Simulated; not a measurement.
Runs of the program on SnSb. Symmetry: Fm-3m, No. 225, cubic system. Conventional cell: a = 6.130 Å, b = 6.130 Å, c = 6.130 Å, α = 90.00°, β = 90.00°, γ = 90.00°. Sb (site symmetry m-3m) has 6 Sn at 3.06 Å as nearest neighbours. Sn (site symmetry m-3m) is surrounded by 6 Sb at 3.06 Å. Measurements of this composition are mostly on another form, of space group No. 166.

| task | level | potentials or basis | spin | cell | k mesh | cutoff (eV) | smearing | pressure (GPa) |
| --- | --- | --- | --- | --- | --- | --- | --- | --- |
| single point | RPBE | all-electron LAPW, scalar-relativistic | off | as given | 8 × 8 × 8 | 202 | gaussian 0.05 eV | 3.0 |
| single point | LDA | all-electron LAPW, scalar-relativistic | off | as given | 8 × 8 × 8 | 203 | gaussian 0.02 eV | (a) |
| relaxation of cell and atoms | LDA | all-electron LAPW, relativistic spinors | SOC, no magnetisation | relaxed | 6 × 6 × 6 | - | gaussian 0.05 eV | 0.0 |
| single point | PBE | all-electron LAPW, scalar-relativistic | off | as given | 8 × 8 × 8 | 202 | gaussian 0.02 eV | 1.6 |

Alike in all rows: basis error allowed 0.001 eV/atom.

Task: Fill in the values left out.

Result: (a) -2.6.

Caveats: the k mesh is thin for a metal, which can move the energy by tens of meV per atom (some runs).

Wall times with 2 atoms in the input: LDA single point, 7.8 s; PBE single point, 8.4 s; RPBE single point, 8.6 s; LDA cell relaxation with spin-orbit coupling, 2.1 min. They ran on one thread of Arm Neoverse V1. The times give a sense of scale, and aren't a controlled comparison. The hosts were shared, and the program was a development build.
